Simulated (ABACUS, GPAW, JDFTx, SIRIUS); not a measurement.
## PBEsol bulk modulus of 12 crystals in 4 set-ups

The same calculation (PBEsol, Γ-centred k mesh with a spacing near 0.25 Å⁻¹, Fermi-Dirac smearing of 0.05 eV, no spin-orbit coupling) was run on each cell with:

- A: GPAW, PAW data sets generated for this functional, cutoffs 600 to 800 eV
- B: JDFTx, PseudoDojo-SR-PBEsol-0.4.1-standard with smoothed tails, cutoffs 789 to 1279 eV
- C: SIRIUS, PseudoDojo 0.4.1 PBEsol standard (scalar relativistic), cutoffs 807 to 1280 eV
- D: ABACUS, PseudoDojo NC SR 0.4.1 PBEsol standard, cutoffs 789 to 1293 eV

Moduli come from Birch-Murnaghan fits over scaled cells with fixed shape and fractions, which off cubic symmetry can lie above the relaxed values. Among the elements in a form other than the usual one at room conditions: Sn, C. Not every cell is the stable form of its formula. Spin polarisation and spin-orbit coupling are off unless named. Started with parallel moments: CrB2.

| crystal | A (GPa) | B (GPa) | C (GPa) | D (GPa) |
| --- | --- | --- | --- | --- |
| Sn (Fd-3m) | 41.86 | 41.23 | 41.21 | 41.22 |
| ZnSe (F-43m) | 65.44 | 65.17 | 65.16 | 65.17 |
| Ge (Fd-3m) | 67.17 | 66.12 | 66.09 | 66.10 |
| GaAs (F-43m) | 70.64 | 68.82 | 68.83 | 68.84 |
| HgF2 (Fm-3m) | 101.22 | 101.84 | 101.77 | 101.82 |
| Hf (P6_3/mmc, 2 atoms) | 115.00 | 113.88 | 113.94 | 113.94 |
| Ag (Fm-3m) | 119.26 | 121.30 | 120.73 | 120.72 |
| MgB2 (P6/mmm, 3 atoms) | 156.04 | 155.31 | 155.36 | 155.28 |
| AlN (F-43m) | 200.33 | 200.76 | 200.77 | 200.76 |
| CrB2 (P6/mmm, 3 atoms) | 274.56 | 274.95 | 274.87 | 275.00 |
| W (Im-3m) | 317.87 | 316.97 | 316.97 | 316.93 |
| C (P6_3/mmc, 4 atoms) | 450.92 | 449.60 | 449.58 | 449.61 |

Against the median of the set-ups for each crystal, the mean absolute deviation is A 0.86, B 0.05, C 0.01, D 0.01 %. The largest single deviation is +2.62 %, for GaAs in A. The figures use the values as printed. A median is no reference: set-ups on one family of potentials pull it their way. Meshes of this size aren't converged for metals, which the comparison doesn't need. The functional is the same throughout, so these differences measure potentials, basis sets and numerical settings.

Wall time of the runs, where recorded: PBEsol equation of state in GPAW (12 runs), 59 s to 3.3 min each on 1 to 4 threads or MPI ranks. They ran on various AMD EPYC, Arm Neoverse and Intel Xeon processors. The hosts were shared with other jobs, which can slow a run.
